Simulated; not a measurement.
## K2ZnBr4: levels and charges under dearer methods

A database entry relaxed whole under r2SCAN at zero pressure (P2_1, No. 4):

```xyz
14
Lattice="7.3056 0.0000 0.0316 0.0000 7.5403 0.0000 -2.8933 0.0000 8.5469" Properties=species:S:1:pos:R:3 pbc="T T T"
K     3.9643    1.6904    4.8874
K     0.4480    5.4605    3.6911
K     5.0596    1.7110    0.4531
K    -0.6473    5.4812    8.1253
Zn    1.4384    1.9749    1.7327
Zn    2.9739    5.7451    6.8457
Br   -1.9806    2.2115    7.9402
Br    6.3929    5.9816    0.6383
Br   -0.4920    2.1570    3.1587
Br    4.9043    5.9271    5.4198
Br    2.7083    7.5149    2.1837
Br    1.7040    3.7448    6.3948
Br    3.0077    3.7385    2.3086
Br    1.4046   -0.0317    6.2699
```

Its volume is 33.68 Å³ an atom, +3.2 % against the entry's 32.63, a measured cell (1993, 144 K).

Single points on this cell with plane-wave PAW DFT (r2SCAN 500 eV, hybrids 420 eV; fermi-dirac occupations of width 0.020 eV; no moments): r2SCAN on a 4×4×4 Γ-centred mesh; HSE06 on a 4×4×2 Γ-centred mesh; PBE0 on a 4×4×2 Γ-centred mesh.

Problem. What does each level give for gap and charges?

Solution. The runs give:

```tsv
level	gap (eV), or kind	pressure (GPa)	Bader charge of K (e)	Bader charge of Zn (e)	Bader charge of Br (e)
r2SCAN	4.42	0.0	+0.87	+1.01	-0.69
HSE06	5.03	0.5	+0.86	+1.02	-0.69
PBE0	5.74	0.5	+0.86	+1.02	-0.69
```

Under r2SCAN the gap is 4.42 eV, over mesh and band path. HSE06 moves it by +0.61 eV and PBE0 by +1.32 eV; PBE0 keeps its exact exchange at long range, which widens the gap over HSE06's by 0.71 eV on their common mesh.

Caveats: the relaxation kept the start's symmetry; HSE06 is read on its mesh and at the zone's corners, PBE0 on its mesh alone; hybrid pressures are good to a few tenths of a GPa; no spin-orbit coupling, which narrows gaps of heavier elements; pressure is positive in compression.

Timing: 4 timed runs behind this (inputs of 14 atoms) took 2.1 to 17 min of wall time each, on 4 threads of Intel Xeon Platinum 8488C (Sapphire Rapids). Launch command: `dft run input.yaml --threads 4 --pin off --max-ram 10240MiB --backend cpu --events-out ev --progress --plain --runs-dir out`. The hosts were shared with other jobs. The program was a development build.
